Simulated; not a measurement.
Hf$_{2}$N: a vibration from a frozen displacement

The calculation used DFT PBEsol, scalar-relativistic, plane waves, PAW. The runs took a 420 eV cutoff, a Γ-centred 10×10×14 mesh and Gaussian smearing (0.15 eV). Spin–orbit coupling is left out, which matters for the heavy elements here. No spin polarisation. Energies are free energies at this smearing, counted from the undisturbed cell; pressure is positive in compression.

Reference structure (relaxed at this level; it needn't be the usual structure):

```
CELL_PARAMETERS angstrom
5.29554 0.00000 0.00000
0.00000 5.29554 0.00000
0.00000 0.00000 3.22745
ATOMIC_POSITIONS crystal
Hf 0.29546 0.29546 0.00000
Hf 0.70454 0.70454 0.00000
Hf 0.79546 0.20454 0.50000
Hf 0.20454 0.79546 0.50000
N 0.00000 0.00000 0.00000
N 0.50000 0.50000 0.50000
```

Atom 5 (N) is moved by x along the Cartesian unit vector (0.707, 0.707, 0.000); the cell and all other atoms stay fixed. The cell's volume is 90.51 Å³; the moved atoms weigh 14.007 u together and the others 727.967 u.

```csv
x (Å),ΔE (meV/cell),total force on the moved atoms along the move (eV/Å),pressure (GPa)
-0.2000,322.38,3.3654,1.6921
-0.1000,78.00,1.5770,0.4075
0.0000,0.00,0.0000,-0.0073
0.0500,19.34,-0.7758,0.0956
0.1500,177.91,-2.4302,0.9358
```

What frequency belongs to this motion?

The force constant is k = −dF/dx = 15.601 eV/Å², from the parabola through x = -0.1000, 0 and 0.0500. In every cell the moved atoms swing against the rest, so the mass is μ = m₁m₂/(m₁ + m₂) = 13.743 u, and ν̃ = 521.5 cm⁻¹ × √(|k|/μ) = 556 cm⁻¹. The pattern needn't be a normal mode: ν̃² is then a weighted mean of the squared nonzero frequencies at the zone centre of this cell, so it lies between the lowest and the highest of them.

How far does the harmonic law reach?

At x = -0.200 Å, kx²/2 = 312.02 meV against the computed 322.38 meV (+3.3 %): the well is still close to harmonic there.

In a metal these slopes depend on the k mesh and the smearing.

Cost: 5 of the runs behind this (PBEsol single point; inputs of 6 atoms) needed 22 to 65 s of wall time each (median 47 s), on 1 to 2 threads of AMD EPYC 9R45 (Zen 5) or Intel Xeon Platinum 8488C (Sapphire Rapids). Launch command of the longest: `dft run input.yaml --threads 1 --pin off --max-ram 2560MiB --backend cpu --events-out ev --progress --plain --runs-dir out`. The hosts were shared, so the times are rough. The program was a development build.
